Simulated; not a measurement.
PbS (Galena):

```xyz
2
Lattice="0.0000 2.9657 2.9657 2.9657 0.0000 2.9657 2.9657 2.9657 0.0000" Properties=species:S:1:pos:R:3 pbc="T T T"
Pb    0.0000    0.0000    0.0000
S     2.9657    2.9657    2.9657
```

- Program: an electronic-structure code
- Task: relaxation of cell and atoms
- Functional: exchange-only PBE
- Potentials or basis: built-in PAW
- Cutoff: 420 eV (not typed: the program's choice for these potentials)
- k mesh: 8 × 8 × 8
- Occupations: fermi-dirac, width 0.05 eV
- Spin: no spin polarisation

At the start: volume 26.09 Å³/atom.

Problem. How do energy, volume and symmetry change on relaxing?

Solution. It ends after 5 steps and the volume is 32.27 Å³/atom (+23.7 %); space group Fm-3m (No. 225, to 0.05 Å).

The path:
```csv
step,energy change (eV),largest force (eV/Å),volume (Å³)
1,0.0000,0.0000,52.17
2,-0.3400,0.0000,60.18
3,-0.3735,0.0000,63.27
4,-0.3762,0.0000,64.55
5,-0.3778,0.0000,64.55
```

Final structure:
```
Pb S
1.0
     0.00000    3.18380    3.18380
     3.18380    0.00000    3.18380
     3.18380    3.18380    0.00000
Pb S
1 1
Direct
  0.00000 0.00000 0.00000
  0.50000 0.50000 0.50000
```

Caveat: the volume moved by over 15 %; the plane-wave basis is chosen anew once the cell has moved, so the energies of steps on either side of that aren't comparable; the volume moved by +24 % from the deposited cell, more than functionals usually miss; the PAW data sets come from PBE, with cores solved anew for the run's functional, which leaves a small shift of forces and pressure.

The run behind this (2 atoms in its input) took 2.8 s on 2 threads of Arm Neoverse V2, with a peak memory of 0.34 GiB. The command was `dft run input.yaml --threads 2 --pin off --max-ram 5120MiB --backend cpu --events-out ev --progress --plain --runs-dir out`. The host was shared, so the time is rough. The program was a development build.
